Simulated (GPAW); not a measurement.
Runs of GPAW 26.7.0 on WO3. The structure is cubic, space group Pm-3m (No. 221). The conventional cell has a = 3.806 Å, b = 3.806 Å, c = 3.806 Å, α = 90.00°, β = 90.00°, γ = 90.00°. W (site symmetry m-3m) is surrounded by 6 O at 1.90 Å. O (site symmetry 4/mmm) has 2 W at 1.90 Å as nearest neighbours. The cell comes from a database or a generator and needn't be the stable form of this composition.

```tsv
task	level	potentials or basis	U	cutoff (eV)	smearing	response ecut	eta	maxiter	response k mesh	domega0	gap on the mesh (eV)	pressure (GPa)
optical spectrum	PBE	GPAW PAW data sets (gpaw-data 1.2.1), pw	-	650	fermi-dirac 0.001 eV	50 eV	0.1 eV	150	11 × 11 × 11	0.05 eV	0.60	-
dielectric tensor	PBE	GPAW PAW data sets (gpaw-data 1.2.1), pw	-	600	fermi-dirac 0.001 eV	80 eV	-	150	11 × 11 × 11	-	0.61	-
single point	PBE	GPAW PAW data sets (gpaw-data 1.2.1), pw	-	650	fermi-dirac 0.05 eV	-	-	120	-	-	0.60	(a)
single point	PBE	GPAW PAW data sets (gpaw-data 1.2.1), pw	-	600	fermi-dirac 0.05 eV	-	-	120	-	-	0.61	-1.0
dielectric tensor	PBE+U	GPAW PAW data sets (gpaw-data 1.2.1), pw	W d U = 4.0 eV	600	fermi-dirac 0.001 eV	80 eV	-	150	11 × 11 × 11	-	(b)	-
optical spectrum	RPBE	the program's PAW data sets (release 1.2.1) made for this functional, pw	-	650	fermi-dirac 0.001 eV	50 eV	0.1 eV	150	11 × 11 × 11	0.05 eV	0.63	-
dielectric tensor	PBE+U	GPAW PAW data sets (gpaw-data 1.2.1), pw	W d U = 2.0 eV	600	fermi-dirac 0.001 eV	80 eV	-	150	11 × 11 × 11	-	0.80	-
dielectric tensor	PBE+U	GPAW PAW data sets (gpaw-data 1.2.1), pw	W d U = 6.0 eV	600	fermi-dirac 0.001 eV	80 eV	-	150	11 × 11 × 11	-	1.35	-
optical spectrum	PBEsol	PAW data sets generated in the run's folder for this functional, pw	-	650	fermi-dirac 0.001 eV	50 eV	0.1 eV	150	11 × 11 × 11	0.05 eV	0.52	-
```

Alike in all rows: no spin polarisation; cell as given; k mesh 6 × 6 × 6.

**Question.** Fill in the values left out.

**Answer.** (a) 1.7; (b) 1.05.

Caveats: spin-orbit coupling is left out, which moves the levels of the heavy elements; the long-wavelength limit can be off by several per cent where d states take part (some runs); an odd mesh through Γ misses points on the zone boundary, where band edges often lie (some runs); independent-particle spectra lack excitons (some runs); response on these states lacks terms of the Hamiltonian (some runs); the cutoff is short for stress and forces, so pressures can be off by a GPa or more (some runs); the gap is small at this level, which inflates the dielectric constant (some runs).

A k mesh can miss the band edges, and the runs leave out spin-orbit coupling on W.

Time and hardware: 9 timed runs behind this (inputs of 4 atoms) took 16 s to 3.4 min of wall time each (median 3.2 min), on one thread of Arm Neoverse V1 or Intel Xeon Platinum 8581C (Emerald Rapids). The hosts were shared with other jobs, which can slow a run.
